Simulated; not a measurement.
Runs of the program on SiTe2. The structure is trigonal, space group P-3m1 (No. 164). Conventional cell: a = 3.800 Å, b = 3.800 Å, c = 7.079 Å, α = 90.00°, β = 90.00°, γ = 120.00°. Te (site symmetry 3m) is surrounded by 3 Si at 2.72 Å. Around Si (site symmetry -3m) lie 6 Te at 2.72 Å. The cell comes from a database or a generator and needn't be the stable form of this composition.

```csv
task,level,spin,cutoff (eV),points for each segment of the path,gap on the mesh (eV),pressure (GPa),V0 of scaled cells (Å³/atom),B0 (GPa),largest force (eV/Å)
equation of state,LDA,off,420,-,-,-,28.15,(a),-
equation of state,r2SCAN,off,500,-,-,-,29.51,(b),-
phonons,PBEsol,off,420,-,none,-,-,-,-
band structure,r2SCAN,off,500,14,none,0.0,-,-,(c)
band structure,PBEsol,"SOC, no magnetisation",420,14,none,-1.3,-,-,0.11
```

Alike in all rows: potentials or basis built-in PAW; cell as given; k mesh 8 × 8 × 4; smearing fermi-dirac 0.05 eV.

Task: Estimate the missing entries.

Result: (a) 60; (b) 56; (c) 0.06.

Caveats: the PAW data sets come from PBE, with cores solved anew for the run's functional, which leaves a small shift of forces and pressure (some runs); the cell was scaled at fixed shape and fractional positions, which overstates the stiffness of a crystal with free parameters, most of all of layers and chains (some runs); this functional lacks dispersion, which binds the layers, so the pressure and a relaxed spacing across them are unreliable (some runs); the PAW data sets were made with another functional, which shifts forces and pressure a little (some runs); spin-orbit coupling is left out, which moves the levels of the heavy elements (some runs).

A k mesh can miss the band edges, and rows without SOC leave out spin-orbit coupling on Te.

A gap of «none» marks a metal or a gap under the smearing width.

Wall times: r2SCAN band structure (3 atoms), 9.1 s; LDA equation of state (3 atoms), 12 s; r2SCAN equation of state (3 atoms), 31 s; PBEsol phonon run, 32 s; PBEsol band structure with spin-orbit coupling (3 atoms), 51 s. They ran on 2 threads of AMD EPYC 7R43 (Zen 3). Launch command of the longest: `dft run input.yaml --threads 2 --pin off --max-ram 5632MiB --backend cpu --events-out ev --progress --plain --runs-dir out`. Each time covers all that its run computed. The hosts were shared, and the program was a development build.
